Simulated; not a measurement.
# LuHg (Pm-3m): equation of state

How stiff is LuHg in PBE, and what volume does it want? The cell is scaled to several volumes.

Everything below comes from runs of the program. Logs are shortened: lines on timing, memory, paths and dates and some standing lists are left out, and cuts for length are marked.

**1. The structure**

The structure is cubic, space group Pm-3m (No. 221). The conventional cell has a = 3.607 Å, b = 3.607 Å, c = 3.607 Å, α = 90.00°, β = 90.00°, γ = 90.00°. Hg (site symmetry m-3m) has 8 Lu at 3.12 Å as nearest neighbours. Around Lu (site symmetry m-3m) lie 8 Hg at 3.12 Å.

**2. Equation of state, PBE**

Potentials or basis: all-electron LAPW, scalar-relativistic.

This step only gathers the single runs of the series.

What came out:

* Equilibrium volume: 24.36 Å³/atom
* Bulk modulus: 71 GPa
* Pressure derivative of the bulk modulus: 4.5

Energy against volume, from the lowest point:
```csv
volume (Å³/atom),energy (meV/atom)
22.056,58.00
22.526,35.36
22.995,18.82
23.464,7.78
23.934,1.67
24.403,0.00
24.872,2.31
```

Spin-orbit coupling is left out, which matters for the levels of Hg, Lu. Zero-point motion and thermal expansion aren't in these numbers.

Cost: the PBE equation of state behind this (2 atoms in its input) took 77 s of wall time on one thread of Arm Neoverse V2. The host was shared, so the time is rough. The program was a development build.
